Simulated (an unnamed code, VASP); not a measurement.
## One calculation of HfB12, two programs

```xyz
13
Lattice="0.0000 3.6851 3.6851 3.6851 0.0000 3.6851 3.6851 3.6851 0.0000" Properties=species:S:1:pos:R:3 pbc="T T T"
Hf    0.0000    0.0000    0.0000
B     4.9360    3.6851    4.9360
B     3.6851    4.9360    4.9360
B     3.6851    2.4341    4.9360
B     4.9360    3.6851    2.4341
B     2.4341    3.6851    4.9360
B     4.9360    4.9360    3.6851
B     4.9360    2.4341    3.6851
B     3.6851    4.9360    2.4341
B     2.4341    2.4341    3.6851
B     2.4341    4.9360    3.6851
B     3.6851    2.4341    2.4341
B     2.4341    3.6851    2.4341
```

Alike in both runs: functional PBE; k mesh 8 × 8 × 8; occupations fermi-dirac, width 0.05 eV; no spin polarisation.

The unnamed code relaxed the structure, and its values are those at the end. VASP's run is a single point on that final structure, the one shown.

|  | VASP | unnamed code |
| --- | --- | --- |
| version | VASP 6.6.1 | unnamed code |
| potentials or method | VASP PAW PBE potentials, release 64 (Hf_pv, B) | plane-wave PAW, scalar-relativistic |
| plane-wave cutoff (eV) | 520 | 420 |
| valence electrons in the cell | 46 | 62 |

|  | VASP | unnamed code | unnamed code less VASP |
| --- | --- | --- | --- |
| pressure (GPa) | 1.1 | 1.5 | +0.37 |
| rms of the force components (eV/Å) | 0.009 | 0.013 | +0.0042 |

The functional is the same, so the differences come from potentials, cutoffs and numerics. The two sets of potentials don't hold the same shells in valence. The unnamed code warned: «gradients_without_spin_orbit».

Spin-orbit coupling is left out, which matters for the levels of Hf.

Cost of the runs:

- unnamed code: 17 s of wall time on 1 thread of an Arm Neoverse V1, started by `dft run input.yaml --threads 1 --pin off --max-ram 2560MiB --backend cpu --events-out ev --progress --plain --runs-dir out`.

Each run was timed once on a shared host, so it is rough. The unnamed code's time covers its whole relaxation, of 2 steps. The unnamed code was a development build. These times show the scale of the cost.
